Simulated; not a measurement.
The calculation used an electronic-structure code, DFT PBE, scalar-relativistic, plane waves, PAW. Settings: cutoff 420 eV, Γ-centred meshes spaced at most about 0.3 Å⁻¹, and about 0.25 Å⁻¹ or finer for metals (2π included), Gaussian smearing. No spin polarisation.

All energies are static (0 K, no zero-point motion).

Compare these two cells of GeAs, each relaxed at this level.

A.

Space group Cmmm (No. 65). a = 3.435 Å, b = 4.707 Å, c = 4.770 Å, α = 90.00°, β = 90.00°, γ = 90.00°
```tsv
atom	site	symmetry	x	y	z
Ge	2a	mmm	0.0000	0.0000	0.0000
As	2c	mmm	0.5000	0.0000	0.5000
```

B.

Space group I4mm (No. 107). a = 3.733 Å, b = 3.733 Å, c = 6.039 Å, α = 90.00°, β = 90.00°, γ = 90.00°
```csv
atom,site,symmetry,x,y,z
Ge,2a,4mm,0.5000,0.5000,0.4977
As,2a,4mm,0.0000,0.0000,0.4163
```

Question: Which is lower in energy, and by how much?

Answer: B is lower, by 0.30 eV/atom. A has Ge and As ordered on bcc sites, space group Cmmm (No. 65), 19.3 Å³/atom and no gap on its mesh; B has space group I4mm (No. 107), 21.0 Å³/atom and no gap. Counting As atoms around Ge (those within 1.25 times the shortest such distance or 1.15 times the sum of covalent radii; a plus sign parts nearer from farther groups; the shortest distance is added where it is long for a bond), A has Ge 4+4 from 2.9 Å and B has Ge 5. The lower one is the more open, so pressure narrows the difference. Even the lower one lies +0.05 eV/atom against the reference forms of the elements (uncorrected), so neither is stable at this level. In A, Ge has 4 Ge at 2.91 Å, 4 As at 2.94 Å, 4 As at 3.35 Å and 2 Ge at 3.44 Å; As has 4 As at 2.91 Å, 4 Ge at 2.94 Å, 4 Ge at 3.35 Å and 2 As at 3.44 Å. In B, around Ge lie 1 As at 2.53 Å and 4 As at 2.68 Å; As is surrounded by 1 Ge at 2.53 Å and 4 Ge at 2.68 Å. Origin: A, invented; B, reached from a cell as deposited in COD. The lowest form computed isn't among them: it has space group P-1 (No. 2), 25.9 Å³/atom, is reached from a Materials Project cell and lies 100 meV/atom below the best shown.

In Cmmm, I4mm an odd number of electrons in the primitive cell allows no gap without spin; a larger cell or a magnetic state could open one. Cells relaxed within their symmetry can be saddle points. Some structure types and database cells were kept out of the candidates from the start, so a known form may be missing.

The preference for B reflects directional covalent bonding winning over dense packing. Its Ge and As neighbour each other in a polar distortion of rocksalt, with one short contact at 2.53 Å and longer ones at 2.68 Å. The latter are stretched for Ge–As electron-pair bonds, which suggests p-based bonding shared over several centres. In A even the nearest contacts are much longer, and like atoms sit as close as unlike ones, so little of the covalent energy is recovered.

Neither arrangement suits the electron count. Germanium brings one electron too many for an octet compound with only Ge–As bonds, and known GeAs solves this by pairing Ge atoms within layers, which makes it a semiconductor. B has no such pairs, so the surplus electron probably occupies antibonding, band-like states, which would help explain why it lies above the elements. The more open triclinic form may gain its energy through such pairing, though its bonding isn't given. The metallic character of A and B therefore says nothing about the gap of ordinary GeAs.
